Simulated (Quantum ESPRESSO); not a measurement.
Crystal: HoAs.

```
CELL_PARAMETERS angstrom
0.00000 2.88450 2.88450
2.88450 0.00000 2.88450
2.88450 2.88450 0.00000
ATOMIC_POSITIONS crystal
Ho 0.50000 0.50000 0.50000
As 0.00000 0.00000 0.00000
```

Base run:

- Program: Quantum ESPRESSO 7.5
- Functional: PBEsol
- Potentials or basis: SSSP 1.3 efficiency PBE
- Cutoff: 748 eV
- Density cutoff: 5987 eV
- k mesh: 8 × 8 × 8
- Occupations: fermi-dirac, width 0.05 eV
- Spin: collinear spin, ferromagnetic start
- Starting moments: [4.0, 0.0] μB

Its results: band gap on the k mesh none (metal or under the smearing width); pressure -1.8 GPa; net moment 3.87 μB per cell; site moments Ho +3.74; As +0.05 μB.

Q: The run is repeated on the same cell with these changes: hubbard projectors from ortho-atomic to atomic; hubbard terms from none to Ho f U = 4 eV. What comes out?

A: Band gap on the k mesh none (metal or under the smearing width); pressure -0.8 GPa; net moment 3.90 μB per cell; site moments Ho +3.89; As -0.02 μB.

Caveats: the potentials were made for another functional, which shifts forces and pressure; the magnetic or orbital state may not be the lowest; spin-orbit coupling is left out, which moves the levels of the heavy elements; without U or exact exchange the f levels are misplaced, which can close gaps and shift moments and volumes (some runs).

Wall time of the runs with 2 atoms in the input: PBEsol+U single point, 2.8 min; PBEsol single point, 2.8 min. They ran on one thread of Arm Neoverse V2. Launch command: `OMP_NUM_THREADS=1 pw.x -in pw.in > pw.out`. The times give a sense of scale, and aren't a controlled comparison. The hosts were shared with other jobs.
